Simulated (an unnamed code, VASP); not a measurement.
## Li2S: VASP beside the unnamed code

File INCAR:

```
PREC = Accurate
ENCUT = 520
EDIFF = 1E-7
ISMEAR = -1
SIGMA = 0.1551
LREAL = Auto
LASPH = True
NELM = 80
ALGO = Fast
ISIF = 2
LWAVE = False
LCHARG = False
GGA = PE
NBANDS = 51
```

The input KPOINTS:

```
Automatic mesh
0
Gamma
  4 4 4
```

File POSCAR:

```
Li2S
1.0
    5.8199499904     -2.9099749952      2.9099749952
    2.9099749952     -5.8199499904     -2.9099749952
    5.8199499904      2.9099749952     -2.9099749952
Li S
12 6
Direct
    0.4925965000      0.3427068276      0.5756928481
    0.9386024014      0.2329077059      0.1998157530
    0.1013150022      0.0136707069      0.6509634134
    0.6235915108      0.0168030569      0.1110181985
    0.8046574120      0.6636173792      0.6349954284
    0.3065490940      0.6597833295      0.0536322861
    0.9978152782      0.6669737137      0.8805117655
    0.4798128256      0.7664226787      0.3744077943
    0.6880024659      0.3537517629      0.9004553064
    0.2412705704      0.2982100905      0.3549543623
    0.3744127199      0.0109485641      0.8599880898
    0.9418114507      0.9065717837      0.3599732024
    0.1685384809      0.6600198857      0.5060998349
    0.6287488636      0.7114828335      0.9949877633
    0.8384617107      0.3352325723      0.5058917546
    0.3359047575      0.3133375068      0.9924713898
    0.5680346791      0.9958422128      0.4908795659
    0.9623815523      0.9987253152      0.0191059164
```

Input for the unnamed code:

```yaml
crystal:
  lattice:
    - [5.8199499904, -2.9099749952, 2.9099749952]
    - [2.9099749952, -5.8199499904, -2.9099749952]
    - [5.8199499904, 2.9099749952, -2.9099749952]
  atoms:
    - { symbol: Li, position: [0.4925965, 0.3427068276, 0.5756928481] }
    - { symbol: Li, position: [0.9386024014, 0.2329077059, 0.199815753] }
    - { symbol: Li, position: [0.1013150022, 0.0136707069, 0.6509634134] }
    - { symbol: Li, position: [0.6235915108, 0.0168030569, 0.1110181985] }
    - { symbol: Li, position: [0.804657412, 0.6636173792, 0.6349954284] }
    - { symbol: Li, position: [0.306549094, 0.6597833295, 0.0536322861] }
    - { symbol: Li, position: [0.9978152782, 0.6669737137, 0.8805117655] }
    - { symbol: Li, position: [0.4798128256, 0.7664226787, 0.3744077943] }
    - { symbol: Li, position: [0.6880024659, 0.3537517629, 0.9004553064] }
    - { symbol: Li, position: [0.2412705704, 0.2982100905, 0.3549543623] }
    - { symbol: Li, position: [0.3744127199, 0.0109485641, 0.8599880898] }
    - { symbol: Li, position: [0.9418114507, 0.9065717837, 0.3599732024] }
    - { symbol: S, position: [0.1685384809, 0.6600198857, 0.5060998349] }
    - { symbol: S, position: [0.6287488636, 0.7114828335, 0.9949877633] }
    - { symbol: S, position: [0.8384617107, 0.3352325723, 0.5058917546] }
    - { symbol: S, position: [0.3359047575, 0.3133375068, 0.9924713898] }
    - { symbol: S, position: [0.5680346791, 0.9958422128, 0.4908795659] }
    - { symbol: S, position: [0.9623815523, 0.9987253152, 0.0191059164] }
basis:
  ecutwfc: 420
kpoints:
  mp_grid: { grid: [4, 4, 4] }
hamiltonian:
  xc: pbe
scf:
  occupations: { method: fermi_dirac, width: 0.1551 }
output:
  forces: true
  stress: true
  eigenvalues: true
  populations: true
```

Alike in both runs: task single point; functional PBE; k mesh 4 × 4 × 4; occupations fermi-dirac, width 0.1551 eV; no spin polarisation.

|  | VASP | unnamed code |
| --- | --- | --- |
| version | VASP 6.6.1 | unnamed code |
| potentials or method | VASP PAW PBE potentials, release 64 (Li_sv, S) | scalar-relativistic, plane waves, PAW |
| plane-wave cutoff (eV) | 520 | 420 |
| valence electrons in the cell | 72 | 72 |

VASP gave:

```
gap on the k mesh at the Fermi level (eV) : 3.11
least direct gap on the mesh (eV)         : 3.20
rms of the force components (eV/Å)        : 0.507
```

Question: Which values does the unnamed code return?

Answer: gap on the k mesh at the Fermi level (eV): 3.11; least direct gap on the mesh (eV): 3.20; rms of the force components (eV/Å): 0.503.

Atom by atom the forces differ by 0.007 eV/Å (rms over components).

Caveats: forces of over 1 eV/Å show positions far from the minimum, so gaps and moduli don't describe the material at rest. As with any semilocal functional, this PBE gap is likely too small. A k mesh can miss the band edges.

Run times:

- unnamed code: 20 s of wall time on 4 threads (processor not recorded), started by `dft run input.yaml --threads 4 --pin off --max-ram 5120MiB --backend cpu --events-out ev --progress --plain --runs-dir out`.

Each time is that of a single run on a shared host, so it is rough. A run may also have computed things that aren't shown. The unnamed code was a development build.
